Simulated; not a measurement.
Take a crystal in which Os has been replaced by Pt on all its sites, with the cell rescaled by a rough guess (in some cases also distorted within its space group) and nothing relaxed:

```
CELL_PARAMETERS angstrom
3.81086 0.00000 0.00000
0.00000 3.81086 0.00000
0.00000 0.00000 3.81086
ATOMIC_POSITIONS crystal
Zr 0.00000 0.00000 0.00000
Pt 0.50000 0.50000 0.00000
Pt 0.50000 0.00000 0.50000
Pt 0.00000 0.50000 0.50000
```

The calculation used DFT PBEsol, scalar-relativistic, plane waves, PAW.

Settings: cutoff 420 eV, Γ-centred mesh 12×12×12 on the computed 4-atom cell, Gaussian smearing of 0.10 eV; no spin polarisation.

Q: What pressure does the cell carry?

A: The pressure is 50.6 GPa (positive in compression), so the cell would expand.

Q: Is it a metal on this mesh?

A: Yes, a band crosses the Fermi level.

Q: What is its energy against the elements in their standard states?

A: -0.763 eV/atom at this unrelaxed geometry, with the elements in the same functional.

Spin-orbit coupling is left out, which matters for the bands of heavy elements.

Cost: 3 timed runs behind this took 1.2 to 4.3 s of wall time each, on 1 to 4 threads (processor not recorded). For example: PBEsol single point, 4.3 s on one thread. The program was a development build.
